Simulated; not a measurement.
The system is NiO.

```
Ni O
1.0
     0.00000    2.08590    2.08590
     2.08590    0.00000    2.08590
     2.08590    2.08590    0.00000
Ni O
1 1
Direct
  0.00000 0.00000 0.00000
  0.50000 0.50000 0.50000
```

| Item | Value |
| --- | --- |
| Program | unnamed code |
| Task | relaxation of cell and atoms |
| Functional | exchange-only PBE |
| Potentials or basis | built-in PAW |
| Cutoff | 420 eV (not typed: the program's choice for these potentials) |
| k mesh | 11 × 11 × 11 |
| Occupations | fermi-dirac, width 0.05 eV |
| Spin | collinear spin, ferromagnetic start |
| Starting moments | [1.0, 0.0] μB |

At the start: volume 9.08 Å³/atom.

Problem. Where does the relaxation end?

Solution. It ends after 9 steps and the volume is 10.85 Å³/atom (+19.6 %); space group Fm-3m (No. 225, to 0.05 Å); moment 1.99 μB per cell.

Step by step:
| step | energy change (eV) | largest force (eV/Å) | volume (Å³) |
| --- | --- | --- | --- |
| 1 | 0.0000 | 0.0000 | 18.15 |
| 2 | -0.2136 | 0.0000 | 19.64 |
| 3 | -0.2810 | 0.0000 | 21.07 |
| 4 | -0.2817 | 0.0000 | 21.32 |
| 5 | -0.2816 | 0.0000 | 21.35 |
| 6 | -0.3158 | 0.0000 | 21.35 |
| 7 | -0.3168 | 0.0000 | 21.64 |
| 8 | -0.3166 | 0.0000 | 21.71 |
| 9 | -0.3183 | 0.0000 | 21.71 |

Final structure:
```yaml
crystal:
  lattice:
    - [0.00000, 2.21408, 2.21408]
    - [2.21408, 0.00000, 2.21408]
    - [2.21408, 2.21408, 0.00000]
  atoms:
    - { symbol: Ni, position: [0.00000, 0.00000, 0.00000] }
    - { symbol: O, position: [0.50000, 0.50000, 0.50000] }
```

Caveat: the volume moved by over 15 %; the plane-wave basis is chosen anew once the cell has moved, so the energies of steps on either side of that aren't comparable; the pressure holds a Pulay correction of +0.7 GPa for the finite cutoff; the volume moved by +20 % from the deposited cell, more than functionals usually miss; a cell with one magnetic atom can't hold antiferromagnetic order, which such compounds often take; the PAW data sets come from PBE, with cores solved anew for the run's functional, which leaves a small shift of forces and pressure.

Cost: the run behind this (2 atoms in its input) took 11 s (wall time) on 2 threads of Arm Neoverse V2, with a peak memory of 0.32 GiB. The command was `dft run input.yaml --threads 2 --pin off --max-ram 5120MiB --backend cpu --events-out ev --progress --plain --runs-dir out`. The host was shared, so the time is rough. The program was a development build.
